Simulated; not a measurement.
**Au: the effect of functional**

Au:

```xyz
2
Lattice="1.4390 -2.6061 0.0000 1.4390 2.6061 0.0000 0.0000 0.0000 4.9891" Properties=species:S:1:pos:R:3 pbc="T T T"
Au    1.4390    0.8617    1.2473
Au    1.4390   -0.8617    3.7419
```

This isn't the form of Au at room conditions, which is fcc.

The cell isn't the ideal one: volume scaled by 1.06.

Alike in all runs:

```yaml
Program: an electronic-structure code
Task: single point
Potentials_or_basis: all-electron LAPW, scalar-relativistic
Cutoff: 249 eV (chosen from the basis error)
Basis_error_allowed: 0.001 eV/atom
k_mesh: 11 × 11 × 6
Occupations: fermi-dirac, width 0.05 eV
Spin: no spin polarisation
```

Problem. One run gave: pressure -16.1 GPa. Which functional did it use?
A. PBEsol
B. r2SCAN
C. LDA

Solution. C.

| functional | pressure (GPa) |
| --- | --- |
| LDA | -16.1 |
| PBEsol | -12.1 |
| r2SCAN | -7.7 |

Time and hardware: 3 timed runs behind this (inputs of 2 atoms) needed 92 s to 2 min of wall time each, on one thread of Arm Neoverse N1. The hosts were shared, so the times are rough. The program was a development build.
